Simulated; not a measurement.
The system is Ta2O5.

```
Ta O
1.0
     3.84141    0.00000    0.00000
     0.00000    3.86272    0.00000
    -1.81894    0.00000    6.52896
Ta O
2 5
Cartesian
  0.9667 0.0000 1.3625
  1.0558 0.0000 5.1665
  1.0112 0.0000 3.2645
  2.8771 0.0000 0.8447
  -0.8547 0.0000 5.6843
  0.9311 1.9314 1.3167
  1.0914 1.9314 5.2123
```

The cell comes from a database or a generator and needn't be the stable form of this composition.

Base run:

| Quantity | Value |
| --- | --- |
| Program | unnamed code |
| Functional | PBE |
| Potentials or basis | built-in PAW |
| Cutoff | 420 eV (not typed: the program's choice for these potentials) |
| k mesh | 7 × 7 × 4 |
| Occupations | gaussian, width 0.014 eV |
| Spin | no spin polarisation |

Its results: band gap on the k mesh 2.33 eV, indirect (least direct gap 2.92 eV); pressure 4.2 GPa; largest force 0.069 eV/Å.

**Question.** The run is repeated on the same cell with these changes: functional from PBE to r2SCAN; cutoff from 420 eV (not typed: the program's choice for these potentials) to 500 eV (not typed: the program's choice for these potentials); occupations from gaussian, width 0.014 eV to fermi-dirac, width 0.05 eV. What comes out?

**Answer.** Band gap on the k mesh 2.75 eV, indirect (least direct gap 3.34 eV); pressure -1.0 GPa; largest force 0.028 eV/Å.

Caveats: spin-orbit coupling is left out, which moves the levels of the heavy elements; odd divisions of the mesh miss points on the zone boundary, where band edges often lie, so the gap on the mesh can be too wide (some runs); the k mesh misses the band edges, so the gap on the mesh is wider than the one along the path (some runs); the PAW data sets come from PBE, with cores solved anew for the run's functional, which leaves a small shift of forces and pressure (some runs).

Wall-clock times with 7 atoms in the input: PBE single point, 3 s; r2SCAN band structure, 22 s. They ran on 4 threads of Arm Neoverse V1. Launch command: `dft run input.yaml --threads 4 --pin off --max-ram 11264MiB --backend cpu --events-out ev --progress --plain --runs-dir out`. The times give a sense of scale, and aren't a controlled comparison. The hosts were shared, so the times are rough. The program was a development build.
